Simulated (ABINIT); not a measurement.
The system is ZnCl2.

```xyz
3
Lattice="1.8870 1.0895 5.9217 -1.8870 1.0895 5.9217 0.0000 -2.1789 5.9217" Properties=species:S:1:pos:R:3 pbc="T T T"
Zn    0.0000    0.0000    0.0000
Cl    0.0000    0.0000   13.3238
Cl    0.0000    0.0000    4.4413
```

```yaml
Program: ABINIT 10.8.3 (patched build)
Task: single point
Functional: PBE
Potentials_or_basis: JTH PAW PBE v2.0
Cutoff: 680 eV
k_mesh: 8 × 8 × 8
Occupations: fermi-dirac, width 0.05 eV
Spin: no spin polarisation
```

On this cell: pressure -5.8 GPa; largest force 1.101 eV/Å; band gap on the k mesh 3.13 eV, indirect (least direct gap 3.20 eV).

The same run follows on a disturbed copy (atoms moved at random, drawn with an rms of 0.05 Å):

```
Zn Cl
1.0
     1.88700    1.08946    5.92167
    -1.88700    1.08946    5.92167
     0.00000   -2.17892    5.92167
Zn Cl
1 2
Direct
  0.00814 0.98797 0.99820
  0.75489 0.75877 0.74039
  0.26161 0.26053 0.23269
```

What changes?

The energy moves by +0.9 meV/atom; pressure -5.7 GPa; largest force 1.227 eV/Å; band gap on the k mesh 3.11 eV, indirect (least direct gap 3.19 eV).

Forces in eV/Å, atoms in the order of the input:
```
Zn   0.008 -0.013  0.269
Cl  -0.015  0.015 -1.227
Cl   0.007 -0.002  0.958
```

Stress tensor (GPa, compression positive):
```
-5.94 -0.10 -0.08
-0.10 -5.76  0.05
-0.08  0.05 -5.34
```

Caveats: the cell's inner coordinates are idealised or old, which leaves forces on the atoms.

A k mesh can miss the band edges.

Run times: of two timed runs behind this (PBE single point; inputs of 3 atoms), the shorter took 7.2 min of wall time and the longer 38 min, on one thread of Arm Neoverse V1. Launch command: `abinit run.abi > log 2>&1`. The hosts were shared with other jobs.
